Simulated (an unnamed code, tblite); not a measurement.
K$_{2}$PtBr$_{6}$: GFN1-xTB, run from Python

These are simulated results from tblite 0.8.0, not measurements. The cell began as a measured structure and was relaxed with r2SCAN in plane waves (unnamed code). All runs are without spin polarisation.

Space group Fm-3m (No. 225), cubic; conventional cell a = 10.381 Å, 31.07 Å³ an atom. K has 12 Br at 3.67 Å; Pt has 6 Br at 2.48 Å; Br has 1 Pt at 2.48 Å and 4 K at 3.67 Å.

tblite solves periodic systems at the zone centre alone, so the script builds a cluster of 1×1×1 conventional cells (36 atoms), which folds in a coarse mesh of k points.

run.py reads:

```python
import json
from ase import Atoms
from ase.build import make_supercell
from ase.units import Bohr, GPa, Hartree
from tblite.interface import Calculator

atoms = Atoms(['K', 'K', 'Pt', 'Br', 'Br', 'Br', 'Br', 'Br', 'Br'],
              cell=[[0.0, 5.19033036, 5.19033036], [5.19033036, 0.0, 5.19033036], [5.19033036, 5.19033036, 0.0]],
              scaled_positions=[[0.25, 0.25, 0.25], [0.75, 0.75, 0.75], [0.0, 0.0, 0.0], [0.760784797, 0.239215203, 0.239215203], [0.239215203, 0.760784797, 0.239215203], [0.239215203, 0.760784797, 0.760784797], [0.760784797, 0.239215203, 0.760784797], [0.239215203, 0.239215203, 0.760784797], [0.760784797, 0.760784797, 0.239215203]],
              pbc=True)
cluster = make_supercell(atoms, [[-1, 1, 1], [1, -1, 1], [1, 1, -1]])
calc = Calculator('GFN1-xTB', cluster.numbers, cluster.positions / Bohr, lattice=cluster.cell[:] / Bohr, periodic=cluster.pbc)
calc.set('temperature', 0.02 / Hartree)
calc.set('max-iter', 150)
res = calc.singlepoint()
levels = res.get('orbital-energies') * Hartree
nv = round(res.get('orbital-occupations').sum() / 2)
cells = len(cluster) // len(atoms)
out = {'energy_per_cell': res.get('energy') * Hartree / cells, 'homo': levels[nv - 1], 'lumo': levels[nv],
       'stress': (-res.get('virial') * Hartree / cluster.get_volume() / GPa).tolist(), 'charges': res.get('charges')[:len(atoms)].tolist(), 'electrons': 2 * nv / cells}
json.dump(out, open('results.json', 'w'))
for key, value in out.items():
    print(key, value)
```

Command: `python run.py`.

The log:

```
------------------------------------------------------------
  cycle        total energy    energy error   density error
------------------------------------------------------------
      1     -113.5949641077  -1.1344050E+02   4.7414365E-01
      2     -113.7656169924  -1.7065288E-01   4.8547640E-01
      3     -115.0404862953  -1.2748693E+00   2.0942186E-01
      4     -114.5273377799   5.1314852E-01   6.4867534E-02
      5     -115.0079241584  -4.8058638E-01   3.9107549E-02
      6     -115.1158023614  -1.0787820E-01   5.9898933E-03
      7     -115.1183723157  -2.5699543E-03   2.7017703E-03
      8     -115.1194633844  -1.0910687E-03   2.9103445E-04
      9     -115.1194705203  -7.1359493E-06   1.1426492E-04
     10     -115.1194710973  -5.7693400E-07   3.6927841E-05
     11     -115.1194711217  -2.4455545E-08   1.5184190E-05
------------------------------------------------------------

energy_per_cell -783.1400919036379
homo -2.3295148808300343
lumo -0.782510963982273
stress [[0.6731595470163818, 1.8247946246555974e-05, 1.82479462343523e-05], [1.8247946246577696e-05, 0.673159547016402, 1.824794628128233e-05], [1.824794623431509e-05, 1.8247946281320497e-05, 0.6731595470162645]]
charges [0.4994968150062381, 0.499251009451006, 0.05557587158712962, -0.17571316742825088, -0.1757131674278743, -0.17572584388882836, -0.17572584388924825, -0.17571316742783746, -0.17572584388923757]
electrons 54.0
```

The cycle table is in hartree for the whole cluster, and the lines after it are in eV (the energy for one cell). The printed stress is in GPa and positive in compression, and the pressure is its mean diagonal.

GFN1-xTB gives a gap of 1.55 eV. On the same cell, plane-wave PBE (unnamed code, 4×4×4 k points and the special points) gives a gap of 1.10 eV and r2SCAN a gap of 1.34 eV; on shared hosts these took about 8.7 and 20 core-seconds on the 9-atom cell. Spin-orbit coupling, left out in all these runs, can cut or reorder the gap by tenths of an eV, up to about 1 eV with Pb or Bi. xTB was fitted to molecules, so gaps, charges and pressures of solids can be far off, and the gap also depends on the size of the cluster.

The same script was run on cells scaled at fixed shape and fractional coordinates:

```csv
volume (Å³/atom),energy (meV/atom),"pressure (GPa, positive in compression)",gap (eV)
27.34,82.8,7.23,1.82
29.21,22.5,3.37,1.68
31.07,0.0,0.67,1.55
32.94,2.4,-1.23,1.42
34.80,25.1,-2.58,1.29
```

A Birch-Murnaghan fit puts the minimum at 31.72 Å³/atom, 2.1 % above the given cell, with a bulk modulus of 34.2 GPa at fixed shape.

xTB was fitted mostly to molecules, and a small cluster samples few k points, so gaps, pressures and kinks along a curve can be far from a solid's.

No spin-orbit coupling is included; it can move band edges with weight on the heavy atoms by tenths of an eV.
